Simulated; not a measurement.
ZnPt:

```
Pt Zn
1.0
     2.86400    0.00000    0.00000
     0.00000    2.86400    0.00000
     0.00000    0.00000    3.51000
Pt Zn
1 1
Direct
  0.00000 0.00000 0.00000
  0.50000 0.50000 0.50000
```

Base run:

```yaml
Program: an electronic-structure code
Functional: PBEsol
Potentials_or_basis: built-in PAW
Cutoff: "420 eV (not typed: the program's choice for these potentials)"
k_mesh: 9 × 9 × 8
Occupations: fermi-dirac, width 0.05 eV
Spin: no spin polarisation
```

Its results: band gap on the k mesh none (metal or under the smearing width); pressure -5.8 GPa.

Question: After a change of settings the same cell gave: band gap on the k mesh none (metal or under the smearing width); pressure 6.8 GPa. Which change was it?
A. functional from PBEsol to r2SCAN; cutoff from 420 eV (not typed: the program's choice for these potentials) to 500 eV (not typed: the program's choice for these potentials)
B. functional from PBEsol to revPBE
C. functional from PBEsol to LDA
D. functional from PBEsol to RPBE

Answer: D.

RPBE binds less tightly than PBEsol, so the same cell stands under more pressure.

Caveats: spin-orbit coupling is left out, which moves the levels of the heavy elements; the PAW data sets come from PBE, with cores solved anew for the run's functional, which leaves a small shift of forces and pressure.

Runs at the PBE level aren't shown here.

Timing: 6 timed runs behind this (inputs of 2 atoms) took 1.9 to 6.3 s of wall time each (median 2.2 s), on 2 threads of Arm Neoverse V1 or Arm Neoverse V2. Among them: LDA band structure, 1.9 s; revPBE band structure, 1.9 s; RPBE band structure, 2 s; PBEsol band structure, 2.4 s; r2SCAN band structure, 6.3 s. This isn't a like-for-like benchmark. The hosts were shared with other jobs. The program was a development build.
